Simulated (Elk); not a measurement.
Files that Elk wrote for YIn$_{3}$, in atomic units. All numbers below come from DFT, PBE, all-electron APW+lo, Dirac cores, scalar-relativistic bands (Elk 11.2.3 with local patches).

```
CELL_PARAMETERS angstrom
4.62564 0.00000 0.00000
0.00000 4.62564 0.00000
0.00000 0.00000 4.62564
ATOMIC_POSITIONS crystal
Y 0.00000 0.00000 0.00000
In 0.00000 0.50000 0.50000
In 0.50000 0.50000 0.00000
In 0.50000 0.00000 0.50000
```

The cell is the one relaxed in the Materials Project (mp-20131), not relaxed further here; entries there can be hypothetical.

Settings: a Γ-centred 6×6×6 k mesh, Fermi–Dirac smearing of 0.0816 eV, R·Kmax = 8 on the mean sphere radius, lmax = 10, no spin polarisation; no run of a second program bears this one out, and levels, gaps and moments can depend on Elk's basis and start.

EFG.OUT

```
(electric field gradient tensor is in Cartesian coordinates)
Species :    1 (Y), atom :    1
 EFG tensor :
 -0.3387345804E-16 -0.9561722179E-17  0.2558162054E-16
 -0.9561722179E-17 -0.5489190663E-19 -0.6059651788E-17
  0.2558162054E-16 -0.6059651788E-17  0.3392834995E-16
 trace :   0.1972152263E-30
 eigenvalues :
 -0.4363734476E-16 -0.6240408867E-18  0.4426138564E-16
Species :    2 (In), atom :    1
 EFG tensor :
  -1.180591460     -0.2963269012E-16 -0.7174841644E-16
 -0.2963269012E-16  0.5902957300      0.4528920779E-16
 -0.7174841644E-16  0.4528920779E-16  0.5902957300    
 trace :   0.7216449660E-14
 eigenvalues :
  -1.180591460      0.5902957300      0.5902957300    
Species :    2 (In), atom :    2
 EFG tensor :
  0.5902957300      0.3984789389E-16 -0.4117003900E-16
  0.3984789389E-16  0.5902957300      0.3339305334E-15
 -0.4117003900E-16  0.3339305334E-15  -1.180591460    
 trace :  -0.1643130076E-13
 eigenvalues :
  -1.180591460      0.5902957300      0.5902957300    
Species :    2 (In), atom :    3
 EFG tensor :
  0.5902957300      0.2868792527E-15  0.5934727143E-16
  0.2868792527E-15  -1.180591460     -0.5711009062E-16
  0.5934727143E-16 -0.5711009062E-16  0.5902957300    
 trace :   0.4551914401E-14
 eigenvalues :
  -1.180591460      0.5902957300      0.5902957300
```

LINENGY.OUT

```
Species : 1 (Y), atom : 1
 APW functions :
  l = 0, energy derivative = 0 :   0.1500000000    
  l = 1, energy derivative = 0 :   0.1500000000    
  l = 2, energy derivative = 0 :   0.1500000000    
  l = 3, energy derivative = 0 :   0.1500000000    
  l = 4, energy derivative = 0 :   0.1500000000    
  l = 5, energy derivative = 0 :   0.1500000000    
  l = 6, energy derivative = 0 :   0.1500000000    
  l = 7, energy derivative = 0 :   0.1500000000    
  l = 8, energy derivative = 0 :   0.1500000000    
  l = 9, energy derivative = 0 :   0.1500000000    
  l = 10, energy derivative = 0 :   0.1500000000    
 local-orbital functions :
  l.o. = 1, l = 0, energy derivative = 0 :   0.1500000000    
  l.o. = 1, l = 0, energy derivative = 1 :   0.1500000000    
  l.o. = 2, l = 1, energy derivative = 0 :   0.1500000000    
  l.o. = 2, l = 1, energy derivative = 1 :   0.1500000000    
  l.o. = 3, l = 2, energy derivative = 0 :   0.1500000000    
  l.o. = 3, l = 2, energy derivative = 1 :   0.1500000000    
  l.o. = 4, l = 0, energy derivative = 0 :   0.1500000000    
  l.o. = 4, l = 0, energy derivative = 0 :   -1.307387294    
  l.o. = 5, l = 1, energy derivative = 0 :   0.1500000000    
  l.o. = 5, l = 1, energy derivative = 0 :  -0.5589784545    
Species : 2 (In), atom : 1
 APW functions :
  l = 0, energy derivative = 0 :   0.1500000000    
  l = 1, energy derivative = 0 :   0.1500000000    
  l = 2, energy derivative = 0 :   0.1500000000    
  l = 3, energy derivative = 0 :   0.1500000000    
  l = 4, energy derivative = 0 :   0.1500000000    
  l = 5, energy derivative = 0 :   0.1500000000    
  l = 6, energy derivative = 0 :   0.1500000000    
  l = 7, energy derivative = 0 :   0.1500000000    
  l = 8, energy derivative = 0 :   0.1500000000    
  l = 9, energy derivative = 0 :   0.1500000000    
  l = 10, energy derivative = 0 :   0.1500000000    
 local-orbital functions :
  l.o. = 1, l = 0, energy derivative = 0 :   0.1500000000    
  l.o. = 1, l = 0, energy derivative = 1 :   0.1500000000    
  l.o. = 2, l = 1, energy derivative = 0 :   0.1500000000    
  l.o. = 2, l = 1, energy derivative = 1 :   0.1500000000    
  l.o. = 3, l = 2, energy derivative = 0 :   0.1500000000    
  l.o. = 3, l = 2, energy derivative = 1 :   0.1500000000    
  l.o. = 4, l = 1, energy derivative = 0 :   0.1500000000    
  l.o. = 4, l = 1, energy derivative = 0 :   -2.451514912    
  l.o. = 5, l = 2, energy derivative = 0 :   0.1500000000    
  l.o. = 5, l = 2, energy derivative = 0 :  -0.2618718562    
Species : 2 (In), atom : 2
 APW functions :
  l = 0, energy derivative = 0 :   0.1500000000    
  l = 1, energy derivative = 0 :   0.1500000000    
  l = 2, energy derivative = 0 :   0.1500000000    
  l = 3, energy derivative = 0 :   0.1500000000    
  l = 4, energy derivative = 0 :   0.1500000000    
  l = 5, energy derivative = 0 :   0.1500000000    
  l = 6, energy derivative = 0 :   0.1500000000    
  l = 7, energy derivative = 0 :   0.1500000000    
  l = 8, energy derivative = 0 :   0.1500000000    
  l = 9, energy derivative = 0 :   0.1500000000    
  l = 10, energy derivative = 0 :   0.1500000000    
 local-orbital functions :
  l.o. = 1, l = 0, energy derivative = 0 :   0.1500000000    
  l.o. = 1, l = 0, energy derivative = 1 :   0.1500000000    
  l.o. = 2, l = 1, energy derivative = 0 :   0.1500000000    
  l.o. = 2, l = 1, energy derivative = 1 :   0.1500000000    
  l.o. = 3, l = 2, energy derivative = 0 :   0.1500000000    
  l.o. = 3, l = 2, energy derivative = 1 :   0.1500000000    
  l.o. = 4, l = 1, energy derivative = 0 :   0.1500000000    
  l.o. = 4, l = 1, energy derivative = 0 :   -2.451514912    
  l.o. = 5, l = 2, energy derivative = 0 :   0.1500000000    
  l.o. = 5, l = 2, energy derivative = 0 :  -0.2618718562    
Species : 2 (In), atom : 3
 APW functions :
  l = 0, energy derivative = 0 :   0.1500000000    
  l = 1, energy derivative = 0 :   0.1500000000    
  l = 2, energy derivative = 0 :   0.1500000000    
  l = 3, energy derivative = 0 :   0.1500000000    
  l = 4, energy derivative = 0 :   0.1500000000    
  l = 5, energy derivative = 0 :   0.1500000000    
  l = 6, energy derivative = 0 :   0.1500000000    
  l = 7, energy derivative = 0 :   0.1500000000    
  l = 8, energy derivative = 0 :   0.1500000000    
  l = 9, energy derivative = 0 :   0.1500000000    
  l = 10, energy derivative = 0 :   0.1500000000    
 local-orbital functions :
  l.o. = 1, l = 0, energy derivative = 0 :   0.1500000000    
  l.o. = 1, l = 0, energy derivative = 1 :   0.1500000000    
  l.o. = 2, l = 1, energy derivative = 0 :   0.1500000000    
  l.o. = 2, l = 1, energy derivative = 1 :   0.1500000000    
  l.o. = 3, l = 2, energy derivative = 0 :   0.1500000000    
  l.o. = 3, l = 2, energy derivative = 1 :   0.1500000000    
  l.o. = 4, l = 1, energy derivative = 0 :   0.1500000000    
  l.o. = 4, l = 1, energy derivative = 0 :   -2.451514912    
  l.o. = 5, l = 2, energy derivative = 0 :   0.1500000000    
  l.o. = 5, l = 2, energy derivative = 0 :  -0.2618718562
```

EVALCORE.OUT

```
Species :    1 (Y), atom :    1
 n =  1, l =  0, k =  1 :   -619.1572867    
 n =  2, l =  0, k =  1 :   -84.44184551    
 n =  2, l =  1, k =  1 :   -77.04011779    
 n =  2, l =  1, k =  2 :   -74.21945114    
 n =  3, l =  0, k =  1 :   -13.09735450    
 n =  3, l =  1, k =  1 :   -10.37494512    
 n =  3, l =  1, k =  2 :   -9.934055836    
 n =  3, l =  2, k =  2 :   -5.145143231    
 n =  3, l =  2, k =  3 :   -5.066308866    
Species :    2 (In), atom :    1
 n =  1, l =  0, k =  1 :   -1018.913351    
 n =  2, l =  0, k =  1 :   -152.1703476    
 n =  2, l =  1, k =  1 :   -141.8765232    
 n =  2, l =  1, k =  2 :   -134.1265047    
 n =  3, l =  0, k =  1 :   -28.54155944    
 n =  3, l =  1, k =  1 :   -24.38823498    
 n =  3, l =  1, k =  2 :   -22.98824336    
 n =  3, l =  2, k =  2 :   -15.64509273    
 n =  3, l =  2, k =  3 :   -15.35824838    
 n =  4, l =  0, k =  1 :   -3.977763421    
Species :    2 (In), atom :    2
 n =  1, l =  0, k =  1 :   -1018.913351    
 n =  2, l =  0, k =  1 :   -152.1703476    
 n =  2, l =  1, k =  1 :   -141.8765232    
 n =  2, l =  1, k =  2 :   -134.1265047    
 n =  3, l =  0, k =  1 :   -28.54155944    
 n =  3, l =  1, k =  1 :   -24.38823498    
 n =  3, l =  1, k =  2 :   -22.98824336    
 n =  3, l =  2, k =  2 :   -15.64509273    
 n =  3, l =  2, k =  3 :   -15.35824838    
 n =  4, l =  0, k =  1 :   -3.977763421    
Species :    2 (In), atom :    3
 n =  1, l =  0, k =  1 :   -1018.913351    
 n =  2, l =  0, k =  1 :   -152.1703476    
 n =  2, l =  1, k =  1 :   -141.8765232    
 n =  2, l =  1, k =  2 :   -134.1265047    
 n =  3, l =  0, k =  1 :   -28.54155944    
 n =  3, l =  1, k =  1 :   -24.38823498    
 n =  3, l =  1, k =  2 :   -22.98824336    
 n =  3, l =  2, k =  2 :   -15.64509273    
 n =  3, l =  2, k =  3 :   -15.35824838    
 n =  4, l =  0, k =  1 :   -3.977763421
```

Task: The reference level, the Fermi level, lies at 0.26411 Ha. How far below it, in eV, is the 3p3/2 level of the first atom?

Result: 277.51 eV.

The Elk run behind this (4 atoms in its input) took 87 s of wall time on one thread (processor not recorded).
